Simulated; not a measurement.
## ZrS: pressure and energy less free atoms against volume per atom

Results calculated with an electronic-structure code, not measured. Periodic Kohn-Sham DFT of a crystal at fixed atoms; pressure and stress are positive in compression; the energy is the free energy less that of spherical unpolarised free atoms; site moments are those in the method's own spheres, positive along +z.

Cell of the first row (space group Fm-3m, No. 225):
```
cell vectors (Å)
   0.0000     2.5881     2.5881
   2.5881     0.0000     2.5881
   2.5881     2.5881     0.0000
atoms (fractions of the cell vectors)
Zr  0.00000  0.00000  0.00000
S   0.50000  0.50000  0.50000
```

Settings of every row: method all-electron LAPW; functional PBE; relativity scalar; k mesh 11x11x11; filling fermi-dirac; smearing width 0.05 eV; basis error target 0.5 meV/atom; nucleus gaussian.

Atom start moment: 0 on all atoms.

Limits: the cell comes from a prototype or a list of computed structures and needn't be the stable phase.

| row | volume per atom (Å³) | pressure (GPa) | energy less free atoms (eV/atom) |
| --- | --- | --- | --- |
| 1 | 17.335 | 4.422 | -7.0794 |
| 2 | 17.696 | 1.409 | -7.0859 |
| 3 | 18.057 | -1.288 | -7.086 |
| 4 | 18.418 | ? | ? |
| 5 | 18.779 | -5.858 | -7.0695 |

Question: what pressure and energy less free atoms should row 4 give?

Worked fit of pressure. Take u = (V_r/V)^(2/3) − 1 with V_r = 17.877 Å³ an atom, which is twice the finite (Eulerian) strain; such expansions in the strain, on which the Birch-Murnaghan equation of state is built, carry the rest volume and the bulk modulus. The shown rows have u = 0.02074, 0.00681, -0.00666, -0.03228. Least squares give pressure = 0.0199 + 200.426 × u + 568.26 × u² GPa; a straight line predicts inner rows, each left out in turn, worse (root mean square 0.25 against 0.0044 GPa). The rows lie off it by 0.001, -0.002, 0.002, 0.000. The pressure vanishes at u = -0.0001, or V = 17.88 Å³ an atom, and there the bulk modulus at fixed shape and fractions is B = −V dP/dV = (2/3)(1 + u) dP/du = 134 GPa. The withheld row has u = -0.01968, so the fit gives 0.0199 + 200.426 × (-0.01968) + 568.26 × (-0.01968)² = -3.704 GPa.

The calculation gave -3.7 GPa. The fit lies 0.004 GPa (0.039 % of the column's range) below it; its largest miss of a shown row is 0.002 GPa.

Worked fit of energy less free atoms. Take u = (V_r/V)^(2/3) − 1 with V_r = 17.877 Å³ an atom, which is twice the finite (Eulerian) strain; such expansions in the strain, on which the Birch-Murnaghan equation of state is built, carry the rest volume and the bulk modulus. The shown rows have u = 0.02074, 0.00681, -0.00666, -0.03228. Least squares give energy less free atoms = −7.08671 + 0.0059 × u + 16.697 × u² eV/atom; a straight line predicts inner rows, each left out in turn, worse (root mean square 0.0073 against 1.5e-05 eV/atom). All shown rows lie on it to the printed digit. Its lowest point lies at u = -0.0002, or V = 17.88 Å³ an atom, and the curvature there gives the bulk modulus at fixed shape and fractions, B = (4/9)(1 + u)² E″(u)/V = 133 GPa. The withheld row has u = -0.01968, so the fit gives −7.08671 + 0.0059 × (-0.01968) + 16.697 × (-0.01968)² = -7.0804 eV/atom.

The calculation gave -7.0803 eV/atom. The fit lies 0.0001 eV/atom (0.61 % of the column's range) below it, one unit of the last digit.

Timing: 5 timed runs behind this (inputs of 2 atoms) took 11 to 19 s of wall time each (median 12 s), on one thread (processor not recorded). The program was a development build.
